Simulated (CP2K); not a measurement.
SrVO3:

```
Sr V O
1.0
     3.84090    0.00000    0.00000
     0.00000    3.84090    0.00000
     0.00000    0.00000    3.84090
Sr V O
1 1 3
Direct
  0.50000 0.50000 0.50000
  0.00000 0.00000 0.00000
  0.00000 0.00000 0.50000
  0.00000 0.50000 0.00000
  0.50000 0.00000 0.00000
```

Program: CP2K 2026.2. Alike in all runs: task band structure; spin collinear, ferromagnetic start; cell as given; k mesh 7 × 7 × 7.

Q: Order these runs on this cell by their pressure, lowest first.
A. level PBEsol; potentials or basis POTENTIAL_UZH Sr GTH-PBE-q10, V GTH-PBE-q13, O GTH-PBE-q6; TZVP-MOLOPT-PBE-GTH basis; smearing fermi-dirac 0.1 eV; EPS_DEFAULT 1.0E-10; NGRIDS 5; points a segment of the path (NPOINTS) 6; bands added on the path 2; CUTOFF of the grids 600 Ry
B. level LDA; potentials or basis GTH_POTENTIALS Sr GTH-PADE-q10, V GTH-PADE-q13, O GTH-PADE-q6; TZVP-MOLOPT-PBE-GTH basis; smearing fermi-dirac 0.05 eV; EPS_DEFAULT 1.0E-9; NGRIDS 5; points a segment of the path (NPOINTS) 8; bands added on the path 4; CUTOFF of the grids 600 Ry
C. level PBE; potentials or basis POTENTIAL_UZH Sr GTH-PBE-q10, V GTH-PBE-q13, O GTH-PBE-q6; TZVP-MOLOPT-PBE-GTH basis; smearing fermi-dirac 0.01 eV; EPS_DEFAULT 1.0E-9; NGRIDS 4; points a segment of the path (NPOINTS) 6; bands added on the path 6; CUTOFF of the grids 600 Ry
D. level r2SCAN; potentials or basis POTENTIAL_UZH Sr GTH-SCAN-q10, V GTH-SCAN-q13, O GTH-SCAN-q6; TZVP-MOLOPT-SCAN-GTH basis; smearing fermi-dirac 0.01 eV; EPS_DEFAULT 1.0E-9; NGRIDS 5; points a segment of the path (NPOINTS) 8; bands added on the path 4; CUTOFF of the grids 1300 Ry

A: B (-9.4 GPa), A (-2.2 GPa), D (2.1 GPa), C (5.8 GPa).

Caveats: the basis of atomic orbitals isn't converged, which shifts pressures, moduli and gaps; the potentials were made for another functional, which shifts forces and pressure (some runs).

Wall times with 5 atoms in the input: LDA band structure, 42 s; PBE band structure, 67 s; r2SCAN band structure, 1.7 min; PBEsol band structure, 3.3 min. They ran on 3 MPI ranks of Arm Neoverse V2. Launch command: `OMP_NUM_THREADS=1 mpirun -n 3 cp2k.psmp -i srvo3_bands.inp -o srvo3_bands.out`. This isn't a like-for-like benchmark. The hosts were shared with other jobs, which can slow a run.
